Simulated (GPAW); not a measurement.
# CdSe (F-43m) in GPAW: a series of runs, part 2 of 2

GPAW 26.7.0.

## (4) Relaxation of cell and atoms, revPBE

run.py

```python
from ase.filters import FrechetCellFilter
from ase.io import read, write
from ase.optimize import FIRE
from gpaw import GPAW, PW

atoms = read('CdSe.xyz')

calc = GPAW(mode=PW(600),
            xc='revPBE',
            kpts={'size': (8, 8, 8), 'gamma': True},
            occupations={'name': 'fermi-dirac', 'width': 0.05},
            nbands=18,
            convergence={'density': 1e-05, 'forces': 0.0001},
            maxiter=150,
            txt='gpaw.txt')
atoms.calc = calc
opt = FIRE(FrechetCellFilter(atoms), trajectory='relax.traj', logfile='-')
done = opt.run(fmax=0.01, steps=60)
calc.write('gs.gpw')
write('result.traj', atoms)
print('Converged:', done)
print('Cell:', atoms.cell.cellpar().round(4))
print('Volume:', round(atoms.get_volume(), 4))
print(atoms.get_scaled_positions().round(5))
```

CdSe.xyz

```xyz
2
Lattice="0.0000000000 3.0702711986 3.0702711986 3.0702711986 0.0000000000 3.0702711986 3.0702711986 3.0702711986 0.0000000000" Properties=species:S:1:pos:R:3 pbc="T T T"
Cd     0.0000000000      0.0000000000      0.0000000000
Se     1.5351355993      1.5351355993      1.5351355993
```

Potentials or basis: the program's PAW data sets (release 1.2.1) made for this functional, pw.

Started as:

```console
OMP_NUM_THREADS=1 python run.py
```

gpaw.txt:

```text
__  _  _
 | _ |_)|_||  |
 |__||  | ||/\| - 26.7.0

Input parameters:
  mode=PW(ecut=600.0),
  convergence={'density': 1e-05, 'forces': 0.0001},
  kpts=MonkhorstPack(size=(8, 8, 8), gamma=True),
  maxiter=150,
  nbands=18,
  occupations=Occupations(name='fermi-dirac', width=0.05),
  xc=XC(name='revPBE')

Diagonalizing LCAO Hamiltonian
Converting LCAO to pw mode

            Se

       Cd

Atoms  # Å, Bohr magnetons
|   | symbol |        x |        y |        z |    initial magnetic moments |
|---|--------|----------|----------|----------|-----------------------------|
| 0 |     Cd | 0.000000 | 0.000000 | 0.000000 | ( 0.0000,  0.0000,  0.0000) |
| 1 |     Se | 1.535136 | 1.535136 | 1.535136 | ( 0.0000,  0.0000,  0.0000) |

Unit cell  # Å
| periodic |        x |        y |        z |  lengths |    angles |
|----------|----------|----------|----------|----------|-----------|
|      yes | 0.000000 | 3.070271 | 3.070271 | 4.342019 | 60.000000 |
|      yes | 3.070271 | 0.000000 | 3.070271 | 4.342019 | 60.000000 |
|      yes | 3.070271 | 3.070271 | 0.000000 | 4.342019 | 60.000000 |

Number of symmetries: 24
Symmetry operations  # r_c * U_cc + t_c -> r_c
|    | kind |            matrix            |
|----|------|------------------------------|
|  0 |  E   |  1, 0, 0,  0, 1, 0,  0, 0, 1 |
|  1 |  σ   |  1, 0, 0,  0, 0, 1,  0, 1, 0 |
|  2 |  σ   |  1, 0,-1,  0, 1,-1,  0, 0,-1 |
|  3 |  C3  |  1, 0,-1,  0, 0,-1,  0, 1,-1 |
|  4 |  C3  |  1,-1, 0,  0,-1, 1,  0,-1, 0 |
|  5 |  σ   |  1,-1, 0,  0,-1, 0,  0,-1, 1 |
|  6 |  σ   |  0, 1, 0,  1, 0, 0,  0, 0, 1 |
|  7 |  C3  |  0, 1, 0,  0, 0, 1,  1, 0, 0 |
|  8 |  C2  |  0, 1,-1,  1, 0,-1,  0, 0,-1 |
[... 209 lines left out ...]
Stress tensor  # eV/Ang^3
|         x |         y |         z |
|-----------|-----------|-----------|
| -0.015401 |  0.000000 |  0.000000 |
|  0.000000 | -0.015401 |  0.000000 |
|  0.000000 |  0.000000 | -0.015401 |

Forces  # eV/Ang
|       x |       y |       z |
|---------|---------|---------|
| 0.00000 | 0.00000 | 0.00000 |  # Cd   0
[... 1264 lines left out ...]

       Cd

Atoms  # Å, Bohr magnetons
|   | symbol |        x |        y |         z |    initial magnetic moments |
|---|--------|----------|----------|-----------|-----------------------------|
| 0 |     Cd | 0.000000 | 0.000000 | -0.000000 | ( 0.0000,  0.0000,  0.0000) |
| 1 |     Se | 1.563217 | 1.563217 |  1.563217 | ( 0.0000,  0.0000,  0.0000) |

Unit cell  # Å
| periodic |        x |        y |        z |  lengths |    angles |
|----------|----------|----------|----------|----------|-----------|
|      yes | 0.000000 | 3.126434 | 3.126434 | 4.421445 | 60.000000 |
|      yes | 3.126434 | 0.000000 | 3.126434 | 4.421445 | 60.000000 |
|      yes | 3.126434 | 3.126434 | 0.000000 | 4.421445 | 60.000000 |

Number of symmetries: 24
Symmetry operations  # r_c * U_cc + t_c -> r_c
|    | kind |            matrix            |
|----|------|------------------------------|
|  0 |  E   |  1, 0, 0,  0, 1, 0,  0, 0, 1 |
|  1 |  σ   |  1, 0, 0,  0, 0, 1,  0, 1, 0 |
|  2 |  σ   |  1, 0,-1,  0, 1,-1,  0, 0,-1 |
|  3 |  C3  |  1, 0,-1,  0, 0,-1,  0, 1,-1 |
|  4 |  C3  |  1,-1, 0,  0,-1, 1,  0,-1, 0 |
|  5 |  σ   |  1,-1, 0,  0,-1, 0,  0,-1, 1 |
|  6 |  σ   |  0, 1, 0,  1, 0, 0,  0, 0, 1 |
|  7 |  C3  |  0, 1, 0,  0, 0, 1,  1, 0, 0 |
|  8 |  C2  |  0, 1,-1,  1, 0,-1,  0, 0,-1 |
[... 205 lines left out ...]
Stress tensor  # eV/Ang^3
|         x |         y |         z |
|-----------|-----------|-----------|
|  0.000342 | -0.000000 |  0.000000 |
| -0.000000 |  0.000342 | -0.000000 |
|  0.000000 | -0.000000 |  0.000342 |

Forces  # eV/Ang
|        x |       y |        z |
|----------|---------|----------|
| -0.00000 | 0.00000 |  0.00000 |  # Cd   0
| -0.00000 | 0.00000 | -0.00000 |  # Se   1

Interpolating wave functions to new cell

            Se

       Cd

Atoms  # Å, Bohr magnetons
|   | symbol |        x |        y |         z |    initial magnetic moments |
|---|--------|----------|----------|-----------|-----------------------------|
| 0 |     Cd | 0.000000 | 0.000000 | -0.000000 | ( 0.0000,  0.0000,  0.0000) |
| 1 |     Se | 1.563152 | 1.563152 |  1.563152 | ( 0.0000,  0.0000,  0.0000) |

Unit cell  # Å
| periodic |         x |        y |        z |  lengths |    angles |
|----------|-----------|----------|----------|----------|-----------|
|      yes | -0.000000 | 3.126305 | 3.126305 | 4.421263 | 60.000000 |
|      yes |  3.126305 | 0.000000 | 3.126305 | 4.421263 | 60.000000 |
|      yes |  3.126305 | 3.126305 | 0.000000 | 4.421263 | 60.000000 |

Number of symmetries: 24
Symmetry operations  # r_c * U_cc + t_c -> r_c
|    | kind |            matrix            |
|----|------|------------------------------|
|  0 |  E   |  1, 0, 0,  0, 1, 0,  0, 0, 1 |
|  1 |  σ   |  1, 0, 0,  0, 0, 1,  0, 1, 0 |
|  2 |  σ   |  1, 0,-1,  0, 1,-1,  0, 0,-1 |
|  3 |  C3  |  1, 0,-1,  0, 0,-1,  0, 1,-1 |
|  4 |  C3  |  1,-1, 0,  0,-1, 1,  0,-1, 0 |
|  5 |  σ   |  1,-1, 0,  0,-1, 0,  0,-1, 1 |
|  6 |  σ   |  0, 1, 0,  1, 0, 0,  0, 0, 1 |
|  7 |  C3  |  0, 1, 0,  0, 0, 1,  1, 0, 0 |
|  8 |  C2  |  0, 1,-1,  1, 0,-1,  0, 0,-1 |
[... 200 lines left out ...]
Gap: 0.564 eV
Transition (v -> c):
  (s=0, k=0, n=8, [0.00, 0.00, 0.00]) -> (s=0, k=0, n=9, [0.00, 0.00, 0.00])
No difference between direct/indirect transitions

Stress tensor  # eV/Ang^3
|         x |        y |         z |
|-----------|----------|-----------|
|  0.000310 | 0.000000 | -0.000000 |
|  0.000000 | 0.000310 |  0.000000 |
| -0.000000 | 0.000000 |  0.000310 |

Forces  # eV/Ang
|       x |        y |       z |
|---------|----------|---------|
| 0.00000 |  0.00000 | 0.00000 |  # Cd   0
| 0.00000 | -0.00000 | 0.00000 |  # Se   1

# Writing to gs.gpw (mode='')
```

Hardware: 1 thread of Arm Neoverse V1, shared host.

Results:

| Item | Value |
| --- | --- |
| Free energy | -5.1354 eV |
| Relaxed volume | 30.56 Å³/atom |
| Relaxed cell | a = 4.421 Å, b = 4.421 Å, c = 4.421 Å, α = 60.00°, β = 60.00°, γ = 60.00° |
| Space group after relaxing (to 0.05 Å) | F-43m (No. 216) |
| Energy gained by relaxing | 11.7 meV/atom |
| Ionic steps | 8 |
| Pressure after relaxing | 0.0 GPa |
| Band gap on the k mesh | 0.56 eV, direct |

Step by step:
```
step  energy change (eV)  largest force (eV/Å)  pressure (GPa)  volume (Å³)
   1              0.0000                0.0000            2.47        57.88
   2             -0.0056                0.0000            2.12        58.27
   3             -0.0139                0.0000            1.51        59.00
   4             -0.0209                0.0000            0.74        59.99
   5             -0.0233                0.0000           -0.06        61.13
   6             -0.0233                0.0000           -0.06        61.12
   7             -0.0233                0.0000           -0.05        61.12
   8             -0.0233                0.0000           -0.05        61.11
```

Final structure:
```
CELL_PARAMETERS angstrom
0.00000 3.12630 3.12630
3.12630 0.00000 3.12630
3.12630 3.12630 0.00000
ATOMIC_POSITIONS crystal
Cd 0.00000 0.00000 0.00000
Se 0.25000 0.25000 0.25000
```

Caveat: the real-space grid changes only in steps as the cell moves.

## (5) Single point, PBE

run.py

```python
from ase.dft.bandgap import bandgap
from ase.io import read, write
from ase.units import GPa
from gpaw import GPAW, PW

atoms = read('CdSe.cif')

calc = GPAW(mode=PW(900),
            xc='PBE',
            kpts={'size': (6, 6, 6), 'gamma': True},
            occupations={'name': 'fermi-dirac', 'width': 0.05},
            nbands=18,
            convergence={'density': 1e-05, 'energy': 1e-05},
            maxiter=60,
            txt='gpaw.txt')
atoms.calc = calc
energy = atoms.get_potential_energy()
forces = atoms.get_forces()
stress = atoms.get_stress()
calc.write('gs.gpw')
write('result.traj', atoms)
print(f'Energy: {energy:.6f} eV')
print('Forces (eV/A):')
print(forces.round(4))
print('Stress (GPa):', (stress / GPa).round(3))
print('Fermi level:', round(calc.get_fermi_level(), 4), 'eV')
print(f'Gap: {bandgap(calc)[0]:.4f} eV, direct: {bandgap(calc, direct=True)[0]:.4f} eV')
```

CdSe.cif

```cif
data_CdSe
_cell_length_a 4.34201917
_cell_length_b 4.34201917
_cell_length_c 4.34201917
_cell_angle_alpha 60.00000000
_cell_angle_beta 60.00000000
_cell_angle_gamma 60.00000000
_space_group_name_H-M_alt 'P1'
_space_group_name_Hall 'P 1'
_space_group_IT_number 1
loop_
_space_group_symop_operation_xyz
'x,y,z'
loop_
_atom_site_label
_atom_site_type_symbol
_atom_site_symmetry_multiplicity
_atom_site_Wyckoff_symbol
_atom_site_fract_x
_atom_site_fract_y
_atom_site_fract_z
_atom_site_occupancy
Cd1 Cd 1 a 0.0000000000 0.0000000000 0.0000000000 1
Se1 Se 1 a 0.2500000000 0.2500000000 0.2500000000 1
```

Potentials or basis: GPAW PAW data sets (gpaw-data 1.2.1), pw.

Started as:

```console
OMP_NUM_THREADS=1 python run.py
```

gpaw.txt:

```text
__  _  _
 | _ |_)|_||  |
 |__||  | ||/\| - 26.7.0

Input parameters:
  mode=PW(ecut=900.0000000000001),
  convergence={'density': 1e-05, 'energy': 1e-05},
  kpts=MonkhorstPack(size=(6, 6, 6), gamma=True),
  maxiter=60,
  nbands=18,
  occupations=Occupations(name='fermi-dirac', width=0.05),
  xc=XC(name='PBE')

Diagonalizing LCAO Hamiltonian
Converting LCAO to pw mode

             Se
       Cd

Atoms  # Å, Bohr magnetons
|   | symbol |        x |        y |        z |    initial magnetic moments |
|---|--------|----------|----------|----------|-----------------------------|
| 0 |     Cd | 0.000000 | 0.000000 | 0.000000 | ( 0.0000,  0.0000,  0.0000) |
| 1 |     Se | 2.171010 | 1.253433 | 0.886311 | ( 0.0000,  0.0000,  0.0000) |

Unit cell  # Å
| periodic |        x |        y |        z |  lengths |    angles |
|----------|----------|----------|----------|----------|-----------|
|      yes | 4.342019 | 0.000000 | 0.000000 | 4.342019 | 60.000000 |
|      yes | 2.171010 | 3.760299 | 0.000000 | 4.342019 | 60.000000 |
|      yes | 2.171010 | 1.253433 | 3.545244 | 4.342019 | 60.000000 |

[... 175 lines left out ...]

Energy contributions:
  Kinetic:          18.247690
  Coulomb:         -16.632079
  Zero:              0.050453
  External:          0.000000
  Xc:               -7.352821
  Entropy:          -0.000049
  Spinorbit:         0.000000
  ----------------------------
  Free energy:      -5.686805
  Extrapolated:     -5.686781

dipole moment: (-33.060369, -19.087413, -13.496839)  # |e|*Ang

Fermi level: 3.638
Eigenvalues  # (at kpt = [0.000, 0.000, 0.000])
| band index |      eig [eV] | occ [0-2] |
|------------|---------------|-----------|
|          0 |        -9.102 |     2.000 |
|          1 |        -4.465 |     2.000 |
|          2 |        -4.465 |     2.000 |
|          3 |        -4.465 |     2.000 |
|          4 |        -4.116 |     2.000 |
|          5 |        -4.116 |     2.000 |
[... 10 lines left out ...]
|         16 |        15.352 |     0.000 |
|         17 |        15.352 |     0.000 |

Gap: 0.543 eV
Transition (v -> c):
  (s=0, k=0, n=8, [0.00, 0.00, 0.00]) -> (s=0, k=0, n=9, [0.00, 0.00, 0.00])
No difference between direct/indirect transitions

Forces  # eV/Ang
|        x |        y |        z |
|----------|----------|----------|
|  0.00000 |  0.00000 | -0.00000 |  # Cd   0
| -0.00000 | -0.00000 |  0.00000 |  # Se   1

Stress tensor  # eV/Ang^3
|         x |         y |         z |
|-----------|-----------|-----------|
| -0.006808 | -0.000000 |  0.000000 |
|  0.000000 | -0.006808 |  0.000000 |
|  0.000000 | -0.000000 | -0.006808 |

# Writing to gs.gpw (mode='')
```

Hardware: 1 thread of Arm Neoverse V1, shared host.

What came out:

```yaml
Free_energy: -5.6868 eV
Pressure: 1.1 GPa
Band_gap_on_the_k_mesh: 0.54 eV, direct
```

Levels at points of the mesh, in eV from the valence-band top:
| k point | band 7 | band 8 | band 9 | band 10 | band 11 | band 12 |
| --- | --- | --- | --- | --- | --- | --- |
| (0.00, 0.00, 0.00) | 0.00 | 0.00 | 0.00 | 0.54 | 5.91 | 5.91 |
| (0.50, 0.50, 0.00) | -3.96 | -1.77 | -1.77 | 3.19 | 3.73 | 8.95 |
| (0.50, 0.50, 0.50) | -4.23 | -0.72 | -0.72 | 2.35 | 6.43 | 6.43 |

As with any semilocal functional, this PBE gap is likely too small.

## (6) The runs side by side

```csv
task,level,potentials or basis,cell,k mesh,cutoff (eV),maxiter,optimizer,fmax,max steps,convergence,other keys,gap on the mesh (eV),pressure (GPa),relaxed volume (Å³/atom)
relaxation of cell and atoms,PBEsol,"PAW data sets generated in the run's folder for this functional, pw",relaxed,8 × 8 × 8,600,150,FIRE,0.01 eV/Å,100,density=1e-05 forces=0.0001,-,0.48,0.1,27.99
relaxation of cell and atoms,RPBE,"the program's PAW data sets (release 1.2.1) made for this functional, pw",relaxed to 20 GPa,8 × 8 × 8,600,150,FIRE,0.02 eV/Å,40,density=1e-05 forces=0.0001,-,1.11,19.9,-
relaxation of cell and atoms,revPBE,"the program's PAW data sets (release 1.2.1) made for this functional, pw",relaxed,8 × 8 × 8,600,150,FIRE,0.01 eV/Å,60,density=1e-05 forces=0.0001,-,0.56,0.0,30.56
single point,PBE,"GPAW PAW data sets (gpaw-data 1.2.1), pw",as given,6 × 6 × 6,900,60,-,-,-,-,"several, not listed",0.54,1.1,-
```

Alike in all rows: no spin polarisation; smearing fermi-dirac 0.05 eV.

Caveats: the real-space grid changes only in steps as the cell moves (some runs); the volume moved by over 15 % at a fixed basis, so the end points are rough (some runs).

Total energies depend on the potentials used, so only differences within one code and one set of settings carry meaning.
